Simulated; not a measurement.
TaP:

```
Ta P
1.0
    -1.66250    1.66250    5.70070
     1.66250   -1.66250    5.70070
     1.66250    1.66250   -5.70070
Ta P
2 2
Direct
  0.74958 0.74958 0.00000
  0.49958 0.99958 0.50000
  0.16642 0.16642 0.00000
  0.91642 0.41642 0.50000
```

The cell is a database's computed one.

Base run:

| Property | Result |
| --- | --- |
| Program | unnamed code |
| Functional | PBEsol |
| Potentials or basis | all-electron PAW datasets made for the crystal |
| Cutoff | 420 eV (chosen from the basis error) |
| k mesh | 11 × 11 × 11 |
| Occupations | fermi-dirac, width 0.05 eV |
| Spin | no spin polarisation |

Its results: pressure -4.2 GPa; largest force 0.013 eV/Å.

Question: After a change of settings the same cell gave: pressure 3.9 GPa; largest force 0.090 eV/Å. Which change was it?
A. potentials or basis from all-electron PAW datasets made for the crystal to all-electron LAPW, non-relativistic; cutoff from 420 eV (chosen from the basis error) to 232 eV (chosen from the basis error)
B. potentials or basis from all-electron PAW datasets made for the crystal to all-electron LAPW, inner shells corrected to Dirac's equation; cutoff from 420 eV (chosen from the basis error) to 235 eV (chosen from the basis error)
C. potentials or basis from all-electron PAW datasets made for the crystal to all-electron LAPW, scalar-relativistic; cutoff from 420 eV (chosen from the basis error) to 235 eV (chosen from the basis error)

Answer: A.

Caveats: relativity is left out, which matters for the heavier elements (some runs).

The runs don't all hold the same shells in valence.

Time and hardware: 4 timed runs behind this (PBEsol band structure; inputs of 4 atoms) took 3.1 to 3.7 min of wall time each, on 2 threads of Intel Xeon at 2.5 GHz (Skylake/Cascade Lake). Launch command: `dft run input.yaml --threads 2 --pin off --max-ram 8192MiB --backend cpu --events-out ev --progress --plain --runs-dir out`. The hosts were shared with other jobs. The program was a development build.
